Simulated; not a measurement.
InSb2S4Br (C2/m) from a database structure at its r2SCAN+rVV10 geometry, run in a PAW code at 2 levels of theory. Calculated for a static, non-magnetic cell.

The PBE+SOC input:
```yaml
crystal:
  lattice:
    - [10.1068668685, -1.9333816201, 0.0746494819]
    - [10.1068668685, 1.9333816201, 0.0746494819]
    - [-5.8562088184, 0.0, 10.1784989764]
  atoms:
    - { symbol: In, position: [0.3366317157, 0.3366317157, 0.5670860245] }
    - { symbol: In, position: [0.6633682843, 0.6633682843, 0.4329139755] }
    - { symbol: Sb, position: [0.7061379034, 0.7061379034, 0.098051536] }
    - { symbol: Sb, position: [0.047436804, 0.047436804, 0.7832451183] }
    - { symbol: Sb, position: [0.952563196, 0.952563196, 0.2167548817] }
    - { symbol: Sb, position: [0.2938620966, 0.2938620966, 0.901948464] }
    - { symbol: S, position: [0.3194688023, 0.3194688023, 0.1314329867] }
    - { symbol: S, position: [0.897666873, 0.897666873, 0.9752277686] }
    - { symbol: S, position: [0.7872502409, 0.7872502409, 0.6512915125] }
    - { symbol: S, position: [0.4641499964, 0.4641499964, 0.7877750448] }
    - { symbol: S, position: [0.2127497591, 0.2127497591, 0.3487084875] }
    - { symbol: S, position: [0.5358500036, 0.5358500036, 0.2122249552] }
    - { symbol: S, position: [0.6805311977, 0.6805311977, 0.8685670133] }
    - { symbol: S, position: [0.102333127, 0.102333127, 0.0247722314] }
    - { symbol: Br, position: [0.1034942374, 0.1034942374, 0.5322825072] }
    - { symbol: Br, position: [0.8965057626, 0.8965057626, 0.4677174928] }
kpoints:
  mp_grid: { grid: [8, 8, 4] }
  band_path:
    path:
      - [0.0, 0.0, 0.0]
      - [-0.2620738622, 0.2620738622, 0.0]
      - [-0.7379261378, -0.2620738622, 0.0]
      - [-0.5, -0.5, 0.0]
      - [-0.5, -0.5, 0.5]
      - [-0.7481577273, -0.2518422727, 0.5]
      - [-0.2518422727, 0.2518422727, 0.5]
      - [0.0, 0.0, 0.5]
      - [-0.5, 0.0, 0.5]
      - [0.213542, 0.213542, 0.09375]
      - [0.398437, 0.398437, -0.078125]
      - [-0.3, -0.3, 0.0]
    npoints: 1
hamiltonian:
  xc: pbe
scf:
  occupations: { method: fixed }
  n_extra_bands: 16
magnetization:
  noncollinear: true
  spin_orbit: true
output:
  forces: true
  stress: true
  eigenvalues: true
```

Main results, then, where recorded, the levels near the gap in eV from the Fermi energy (columns number the bands from 0), one row a point of the path (Γ, C, C₂, Y₂, M₂, D, D₂, A, L₂, (0.214, 0.214, 0.094), (0.398, 0.398, -0.078), Y₂–Γ (0.40)):
```
Crystal: 16 atoms, lattice volume = 399.475 Å³
Symmetry: 4 space group operations + 4 with time reversal
Magnetic group: BNS 12.59 (UNI 66)
```
```
Basis set: ecut = 420 eV, 7869 PW (Γ), FFT grids on a1−a2, a2, a1+a3
k-points: 78 of 256
SCF 1 converged in 10 iterations: F = -49937.411830 eV  dr2 = 9.85e-8
Free energy (F): -49937.411830 eV
Fermi energy:    6.405464 eV
--- Forces (eV/Å), atoms counted from 1 ---
  atom   1  In      0.05079      0.00000      0.01156
  atom   2  In    -0.05079      0.00000    -0.01156
  atom   3  Sb      0.02751      0.00000      0.16377
  atom   4  Sb      0.19478      0.00000    -0.17458
  atom   5  Sb    -0.19478      0.00000      0.17458
  atom   6  Sb    -0.02751      0.00000    -0.16377
  atom   7  S     -0.01869      0.00000      0.17729
  atom   8  S       0.12598      0.00000    -0.13505
  atom   9  S     -0.07781      0.00000      0.19450
  atom  10  S     -0.08560      0.00000      0.09101
  atom  11  S       0.07781      0.00000    -0.19450
  atom  12  S       0.08560      0.00000    -0.09101
  atom  13  S       0.01869      0.00000    -0.17729
  atom  14  S     -0.12598      0.00000      0.13505
  atom  15  Br    -0.13788      0.00000      0.03921
  atom  16  Br      0.13788      0.00000    -0.03921
--- Stress (GPa, compression-positive) ---
        2.298334       0.000000      -0.101999
        0.000000       2.357410       0.000000
       -0.102000       0.000000       2.383041
  P = ⅓ Tr σ = 2.3463 GPa (23.463 kbar)
```

With PBE+SOC the valence top lies at k = (0.214, 0.214, 0.094) and the conduction bottom at k = (0.398, 0.398, -0.078), 1.47 eV higher; the smallest vertical gap, at Y₂–Γ (0.40 of the way from Y₂), is 1.49 eV.

Task: In the first input these blocks are replaced (the band path and keys that only write files left aside):
```yaml
kpoints:
  mp_grid: { grid: [4, 4, 2] }
hamiltonian:
  xc: pbe0
scf:
  occupations: { method: fixed }
  n_extra_bands: 8
```
(magnetization left out)
What comes out?

Result:
```
Basis set: ecut = 420 eV, 7869 PW (Γ), FFT grids on a1−a2, a2, a1+a3
k-points: 14 of 32
SCF 1 stopped early in 5 iterations: F = -49923.242115 eV  dr2 = 1.06e-4
Exchange kernel: α = 0.2500, full range, Wigner–Seitz truncation, v(0) = 17768.5734 eV·Å³, q-mesh 4×4×2
SCF 2 stopped early in 8 iterations: F = -49952.665338 eV  dr2 = 4.00e-5
hybrid outer 1: dexx = +1.009e-1 eV, tail = 3.82e-4 eV
SCF 3 converged in 8 iterations: F = -49952.663239 eV  dr2 = 1.22e-9
hybrid outer 2: dexx = +1.464e-5 eV, tail = 1.44e-7 eV, Δε = 2.91e-3 eV, ΔF = 6.17e-3 eV/Å
SCF 4 converged in 2 iterations: F = -49952.663237 eV  dr2 = 2.57e-9
hybrid outer 3: dexx = +8.282e-9 eV, tail = 5.34e-9 eV, Δε = 3.41e-5 eV, ΔF = 4.57e-4 eV/Å
Free energy (F): -49952.663237 eV
Fermi energy:    5.614726 eV
--- Forces (eV/Å), atoms counted from 1 ---
  atom   1  In    -0.08395      0.00000    -0.00771
  atom   2  In      0.08395      0.00000      0.00771
  atom   3  Sb    -0.02821      0.00000    -0.26705
  atom   4  Sb    -0.21495      0.00000      0.17976
  atom   5  Sb      0.21495      0.00000    -0.17976
  atom   6  Sb      0.02821      0.00000      0.26705
  atom   7  S       0.05476      0.00000    -0.22358
  atom   8  S     -0.22097      0.00000      0.11598
  atom   9  S       0.05040      0.00000    -0.13765
  atom  10  S       0.24159      0.00000    -0.07581
  atom  11  S     -0.05040      0.00000      0.13765
  atom  12  S     -0.24159      0.00000      0.07581
  atom  13  S     -0.05476      0.00000      0.22358
  atom  14  S       0.22097      0.00000    -0.11598
  atom  15  Br      0.04429      0.00000    -0.08601
  atom  16  Br    -0.04429      0.00000      0.08601
--- Stress (GPa, compression-positive) ---
        0.082157       0.000000      -0.035567
        0.000000       0.127873       0.000000
       -0.035567       0.000000      -0.079321
  P = ⅓ Tr σ = 0.0436 GPa (0.436 kbar)
```
```tsv
band_69	band_70	band_71	band_72	band_73	band_74	band_75	band_76
-1.001	-0.737	-0.324	-0.225	-0.105	3.126	3.135	3.794
-1.231	-1.109	-1.023	-0.899	-0.428	3.612	3.858	3.960
-1.231	-1.109	-1.023	-0.899	-0.428	3.612	3.858	3.960
-0.721	-0.576	-0.565	-0.215	-0.207	2.837	3.223	3.564
-0.778	-0.741	-0.362	-0.324	-0.180	2.893	3.014	3.570
-1.230	-1.091	-0.964	-0.803	-0.511	3.355	3.640	3.790
-1.230	-1.091	-0.964	-0.803	-0.511	3.355	3.640	3.790
-0.734	-0.720	-0.371	-0.241	-0.067	2.976	3.151	3.272
-1.358	-1.140	-0.970	-0.672	-0.527	3.502	3.666	3.805
-0.741	-0.728	-0.496	-0.325	0.002	2.879	3.284	3.615
-0.731	-0.590	-0.511	-0.446	-0.053	2.831	3.264	3.563
-0.760	-0.730	-0.518	-0.382	-0.006	2.844	3.284	3.584
```
The PBE0 gap is indirect, 2.83 eV (k = (0.214, 0.214, 0.094) to k = (0.398, 0.398, -0.078)), below the direct gap of 2.85 eV at Y₂–Γ (0.40 of the way from Y₂). The mean stress, 0.0 GPa, is small, and the program warns that its thresholds are loose for a hybrid's stress.

Small level splittings and stresses of the hybrids carry the error of their coarser meshes.

Totals of different functionals, or with and without spin-orbit coupling, can't be compared.

Only the levels marked +SOC include spin-orbit coupling.

Run times: 5 timed runs behind this (inputs of 16 atoms) took 31 s to 4.4 min of wall time each (median 53 s), on one NVIDIA H100 GPU, with 2 threads of AMD EPYC 7R13 (Zen 3). Among them: PBE band structure, 31 s; r2SCAN+rVV10 relaxation, 56 s; PBE0 single point, 4.4 min. Each time covers all that its run computed. The hosts were shared, and the program was a development build.
